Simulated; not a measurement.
## In2Au under changes of volume

One of the cells (22.907 Å³/atom); the others are scaled copies at fixed shape and fractional positions:

```xyz
3
Lattice="0.0000 3.2510 3.2510 3.2510 0.0000 3.2510 3.2510 3.2510 0.0000" Properties=species:S:1:pos:R:3 pbc="T T T"
Au    0.0000    0.0000    0.0000
In    4.8765    4.8765    4.8765
In    1.6255    1.6255    1.6255
```

| Item | Value |
| --- | --- |
| Program | unnamed code |
| Functional | PBEsol |
| Potentials or basis | built-in PAW |
| Cutoff | 420 eV (not typed: the program's choice for these potentials) |
| k mesh | 7 × 7 × 7 |
| Occupations | fermi-dirac, width 0.05 eV |
| Spin | no spin polarisation |

```csv
volume (Å³/atom),energy over the lowest point (meV/atom),pressure (GPa)
21.532,?,?
21.990,19.35,4.8
22.448,8.47,3.0
22.907,2.38,1.5
23.365,0.00,0.2
23.823,0.80,-0.9
24.281,4.74,-2.0
```

Problem. What does the run at 21.532 Å³/atom give?

Solution. Energy over the lowest point 35.74 meV/atom; pressure 6.9 GPa.

Worked out: A Birch-Murnaghan fit of order 3 (a polynomial in V^(-2/3)) to the other rows has its minimum at 23.45 Å³/atom with B0 = V·E''(V) = 58 GPa and B' = 6.9. It gives 35.31 meV/atom at 21.532 Å³/atom, against the run's 35.74, and -dE/dV = 6.6 GPa, against 6.9.

Energies are extrapolated to zero smearing.

Caveats: the PAW data sets come from PBE, with cores solved anew for the run's functional, which leaves a small shift of forces and pressure.

Time and hardware: 7 timed runs behind this (PBEsol single point; inputs of 3 atoms) needed 1.5 to 2 s of wall time each (median 1.6 s), on one thread of Intel Xeon at 2.3 GHz. Launch command: `dft run input.yaml --threads 1 --pin off --max-ram 3584MiB --backend cpu --events-out ev --progress --plain --runs-dir out`. The hosts were shared, so the times are rough. The program was a development build.
